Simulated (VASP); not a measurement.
A run of VASP 6.6.1 is set up as follows.

File INCAR:

```
PREC     = Accurate       # precision mode
ENCUT    = 520            # plane-wave cutoff, eV
EDIFF    = 1E-7           # SCF threshold, eV
ISMEAR   = -1             # smearing method
SIGMA    = 0.05           # smearing width, eV
LREAL    = F              # projectors in reciprocal space
LASPH    = T              # aspherical terms in the spheres
NELM     = 60             # most SCF steps
ALGO     = Normal         # electronic algorithm
ISIF     = 2              # what is computed and relaxed
LWAVE    = F              # write WAVECAR
LCHARG   = F              # write CHGCAR
GGA      = PE             # functional
NBANDS   = 15             # bands
```

File KPOINTS:

```
regular mesh
0
Gamma
  9 9 8
```

Contents of POSCAR:

```
HfS
1.0
    3.3851959966      0.0000000000      0.0000000000
   -1.6925979983      2.9316657298      0.0000000000
    0.0000000000      0.0000000000      3.4292359600
Hf S
1 1
Direct
    0.0000000000      0.0000000000      0.0000000000
    0.6666666667      0.3333333333      0.5000000000
```

Potentials or basis: VASP PAW PBE potentials, release 64 (Hf_pv, S).

The run is started by

```console
$ cat potpaw_PBE.64/Hf_pv/POTCAR potpaw_PBE.64/S/POTCAR > POTCAR
$ mpirun -np 1 vasp_std > vasp.out
```

Q: Estimate the pressure.

A: 1.5 GPa.

Q: Predict the band gap on the k mesh.

A: None (metal or under the smearing width).

Stress tensor (GPa, compression positive):
```
1.35 0.00 0.00
0.00 1.35 0.00
0.00 0.00 1.93
```

Spin-orbit coupling is left out, which matters for the levels of Hf.

Cost: the PBE single point behind this (2 atoms in its input) took 17 s of wall time on one MPI rank of AMD EPYC 9R45 (Zen 5). The host was shared with other jobs, which can slow a run.
